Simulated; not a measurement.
Relaxed sheet of ZrCl2:

```
CELL_PARAMETERS angstrom
3.37642 0.00000 0.00000
-1.68821 2.92406 0.00000
0.00000 0.00000 32.84692
ATOMIC_POSITIONS crystal
Cl 0.33333 0.66667 0.44766
Zr 0.66667 0.33333 0.50000
Cl 0.33333 0.66667 0.55234
```

Theory: DFT PBE+D3(BJ), scalar-relativistic, plane waves, PAW. Plane waves to 420 eV, a k mesh through Γ of 9×9×1 on the computed 3-atom cell and Gaussian smearing (0.02 eV); no spin polarisation. The sheet is isolated along c (Coulomb cut-off).

Atoms relax at each strain; stress is positive in compression. Unstrained: gap 0.96 eV, thickness 3.438 Å.

Q: How does it respond to biaxial strain of -4, -2, +2, +4, +7 %?

A:
```tsv
strain (%)	ΔE (meV/cell)	σxx (N/m)	σyy (N/m)	gap	thickness (Å)
-4	109.0	4.85	4.85	0.66 eV	3.554
-2	26.0	2.21	2.21	0.82 eV	3.496
+2	23.7	-1.84	-1.84	1.09 eV	3.381
+4	91.0	-3.41	-3.41	1.19 eV	3.329
+7	262.6	-5.31	-5.31	1.13 eV	3.258
```

An odd mesh misses points on the zone edge, so a gap read on it can be too wide. Gaps are read on the k points sampled, so a band crossing between them can be missed.

Wall-clock times with 3 atoms in the input, where recorded: PBE+D3(BJ) relaxation (5 runs), 27 to 42 s each; PBE+D3(BJ) cell relaxation (2 runs), 31 to 53 s each. They ran on one thread of Arm Neoverse V1 (where recorded). Each time covers all that its run computed. Some hosts were shared, so the times are rough. The program was a development build.
